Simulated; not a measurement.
# S on an O site in ZrSiO4, calculated

Computed with a plane-wave PAW code (scalar-relativistic, PAW set soft_2): PBE, no spin polarisation, 420 eV cutoff, k-mesh 2×2×2.

The relaxed host crystal (Kohn–Sham gap 4.59 eV):

```xyz
12
Lattice="-3.3388 3.3388 3.0117 3.3388 -3.3388 3.0117 3.3388 3.3388 -3.0117" Properties=species:S:1:pos:R:3 pbc="T T T"
Zr    0.0000    0.0000    0.0000
Zr    0.0000    3.3388    1.5059
Si    0.0000    0.0000    3.0117
Si    3.3388    0.0000    1.5059
O     3.3388    2.1117   -1.0862
O     4.5658    0.0000    0.4196
O     2.1117    0.0000    0.4196
O     0.0000    1.2271    1.9255
O     2.1117    3.3388    1.0862
O     3.3388    1.2271    2.5921
O     3.3388   -1.2271    2.5921
O     1.2271    0.0000    4.0980
```

Supercell of 36 atoms, rows of the matrix [[1,0,1],[0,1,1],[-2,-2,-1]] times the cell vectors; S on an O site at (0.136, 0.320, 0.816) in fractions of the cell above. Atoms are relaxed at the host's cell.

Distances from the S atom (Å), by shell of the perfect crystal:

```csv
shell,perfect crystal,"relaxed, charge 0"
1 Si,1.64,1.99
1 Zr,2.15,2.32
1 Zr,2.28,2.50
2 O,2.48 (2.45 to 2.51),2.59 (2.55 to 2.64)
```

```json
{"charge": "0", "gap of the cell on the mesh (eV)": "3.70", "carriers": "none in the bands"}
```

On this mesh the host's own supercell has a gap of 4.62 eV.

Formation energy of the neutral defect: 5.60 eV, taking atoms from and to the elements' standard states (no corrections for gases), so it belongs to those chemical potentials alone.

Relaxed cell at charge 0:

```
ZrSiO4 S_O charge 0
1.0
     0.0000    6.6775    0.0000
     6.6775    0.0000    0.0000
    -3.3388   -3.3388   -9.0352
Zr Si S O
6 6 1 23
Direct
  0.0024 0.0060 0.0119
  0.6701 0.6630 0.3260
  0.3286 0.3336 0.6673
  0.7509 0.2496 0.4991
  0.3895 0.9222 0.8444
  0.0876 0.5842 0.1683
  0.1695 0.1687 0.3374
  0.8624 0.8220 0.6440
  0.4964 0.4999 0.9998
  0.2510 0.7503 0.5005
  0.9160 0.4182 0.8363
  0.5818 0.0850 0.1701
  0.6900 0.8879 0.7758
  0.3786 0.5616 0.1233
  0.0409 0.2265 0.4530
  0.2880 0.9955 0.6165
  0.9832 0.6619 0.9582
  0.6372 0.3274 0.2866
  0.2880 0.6210 0.6165
  0.9832 0.2963 0.9582
  0.6372 0.9592 0.2866
  0.4129 0.2285 0.4571
  0.0770 0.8938 0.7876
  0.7424 0.5583 0.1165
  0.8030 0.5794 0.5324
  0.4301 0.2570 0.8818
  0.1099 0.9248 0.2178
  0.3872 0.6939 0.3879
  0.0363 0.3570 0.7140
  0.7068 0.0266 0.0532
  0.0111 0.6856 0.3713
  0.6716 0.3577 0.7155
  0.3360 0.0266 0.0532
  0.1099 0.2930 0.2178
  0.8030 0.9530 0.5324
  0.4301 0.6247 0.8818
```

Caveats: semilocal functionals make gaps too small, which shifts levels too; small supercell, so energies and levels can be off by tenths of an eV; the atoms kept the symmetry of the start, so a distorted state could lie lower.

Sulfur on the oxygen site is isovalent, consistent with the absence of carriers in the bands, so its main effects are size and orbital energy. The larger anion pushes all three cation neighbours outward, most strongly silicon, from 1.64 to 1.99 Å. Even so, the Si–S contact remains shorter than a normal single bond, which suggests that the surrounding lattice keeps the sulfur under compression. This strain, together with the replacement of strong Si–O and Zr–O bonds by weaker bonds to sulfur, probably accounts for the high formation energy of 5.60 eV. At a fixed sulfur chemical potential, more reducing conditions would lower that cost.

The gap narrows from 4.62 eV in the host supercell to 3.70 eV with the defect. Since S 3p electrons are less tightly bound than O 2p electrons, the likely cause is a filled, sulfur-centred state above the oxygen-derived valence band. Such a state could act as a hole trap, but the neutral cell alone doesn't establish a charge transition level or a localised hole.

Time and hardware: 4 of the runs behind this (inputs of 12 to 36 atoms) took 7 to 49 s of wall time each, on 8 threads of Arm Neoverse V1. Among them: PBE single point (36 atoms), 7 s; PBE cell relaxation (12 atoms), 23 s; PBE relaxation (36 atoms), 49 s. Launch command: `dft run input.yaml --threads 8 --pin off --max-ram 16384MiB --backend cpu --events-out ev --progress --plain --runs-dir out`. Each time covers all that its run computed. The machines were shared, so the times are rough. The program was a development build.
